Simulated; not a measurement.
**NaH: the effect of functional**

NaH:

```
CELL_PARAMETERS angstrom
0.00000 2.40702 2.40702
2.40702 0.00000 2.40702
2.40702 2.40702 0.00000
ATOMIC_POSITIONS crystal
Na 0.00000 0.00000 0.00000
H 0.50000 0.50000 0.50000
```

The cell isn't the ideal one: volume scaled by 0.96.

Alike in all runs:

| Item | Value |
| --- | --- |
| Program | unnamed code |
| Task | single point |
| Potentials or basis | all-electron LAPW, scalar-relativistic |
| Basis error allowed | 0.001 eV/atom |
| k mesh | 9 × 9 × 9 |
| Occupations | fermi-dirac, width 0.05 eV |
| Spin | no spin polarisation |

| functional | cutoff | gap on the mesh (eV) | pressure (GPa) |
| --- | --- | --- | --- |
| LDA | 155 eV (chosen from the basis error) | 3.74 | -1.9 |
| PBEsol | 155 eV (chosen from the basis error) | ? | ? |
| r2SCAN | 157 eV (chosen from the basis error) | 4.69 | -0.3 |

Q: What does the run with functional PBEsol give?

A: gap on the mesh 3.89 eV; pressure -0.3 GPa.

Caveats: an odd mesh through Γ misses points on the zone boundary, where band edges often lie.

Wall times with 2 atoms in the input: PBEsol single point, 1.2 s; LDA single point, 1.5 s; r2SCAN single point, 1.7 s. They ran on one thread of Intel Xeon 6975P-C (Granite Rapids). Each time covers all that its run computed. The hosts were shared, and the program was a development build.
